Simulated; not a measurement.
Ru: the effect of functional

The system is Ru.

```
Ru
1.0
     2.68764    0.00000    0.00000
    -1.34382    2.32756    0.00000
     0.00000    0.00000    4.25316
Ru
2
Direct
  0.66667 0.33333 0.75000
  0.33333 0.66667 0.25000
```

The cell isn't the ideal one: volume scaled by 0.98.

Alike in all runs:

- Program: an electronic-structure code
- Task: single point
- Potentials or basis: all-electron LAPW, scalar-relativistic
- Cutoff: 285 eV (chosen from the basis error)
- Basis error allowed: 0.001 eV/atom
- k mesh: 11 × 11 × 6
- Occupations: fermi-dirac, width 0.05 eV
- Spin: no spin polarisation

```csv
functional,pressure (GPa)
LDA,?
PBEsol,0.5
r2SCAN,5.0
```

Question: What does the run with functional LDA give?

Answer: Pressure -5.6 GPa.

Cost: 3 timed runs behind this (inputs of 2 atoms) needed 10 to 19 s of wall time each, on one thread of AMD EPYC 7R13 (Zen 3) or Intel Xeon Platinum 8559C (Emerald Rapids). The hosts were shared, and the program was a development build.
